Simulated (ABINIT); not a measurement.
Runs of ABINIT 10.8.3 (patched build) on CaC2. The structure is tetragonal, space group I4/mmm (No. 139). Conventional cell: a = 3.869 Å, b = 3.869 Å, c = 6.404 Å, α = 90.00°, β = 90.00°, γ = 90.00°. Around Ca (site symmetry 4/mmm) lie 10 C at 2.58 to 2.81 Å. Around C (site symmetry 4mm) lie 1 C at 1.25 Å. The cell comes from a database or a generator and needn't be the stable form of this composition.

```csv
task,level,potentials or basis,cell,cutoff (eV),fine-grid cutoff,cell freedom (optcell),cutoff smearing ecutsm (Ha),optimiser (ionmov),force stop (Ha/bohr),gap on the mesh (eV),pressure (GPa),largest force (eV/Å)
single point,PBEsol,PseudoDojo NC SR PBEsol v0.4.1 standard,"atoms moved at random, drawn with an rms of 0.05 Å",1116,-,-,-,-,-,1.20,-1.4,0.57
band structure,LDA,JTH PAW LDA v2.0,as given,517,1034.03 eV,-,-,-,-,1.17,(b),0.18
relaxation of cell and atoms,LDA,JTH PAW LDA v2.0,relaxed,517,1034.03 eV,2,0.5,2,5e-05,0.85,0.0,-
band structure,PBEsol,PseudoDojo NC SR PBEsol v0.4.1 standard,as given,1116,-,-,-,-,-,1.21,-1.2,(a)
band structure,r2SCAN,JTH PAW PBE v2.0,as given,626,1224.51 eV,-,-,-,-,1.60,(c),0.28
```

Alike in all rows: no spin polarisation; k mesh 10 × 10 × 10; smearing fermi-dirac 0.05 eV.

Estimate the missing entries.

(a) 0.76; (b) -4.5; (c) 0.9.

Caveats: the atomic spheres overlap (some runs); the PAW data sets were made with another functional, which shifts forces and pressure a little (some runs).

A k mesh can miss the band edges.

Wall times with 3 atoms in the input: LDA band structure, 14 s; PBEsol band structure, 57 s; r2SCAN band structure, 72 s; LDA cell relaxation, 2.4 min; PBEsol single point, 2.8 min. They ran on 4 MPI ranks of Arm Neoverse V1 or Intel Xeon 6975P-C (Granite Rapids). Launch command: `mpirun --bind-to none -np 4 abinit run.abi > log 2>&1`. This isn't a like-for-like benchmark. The hosts were shared with other jobs.
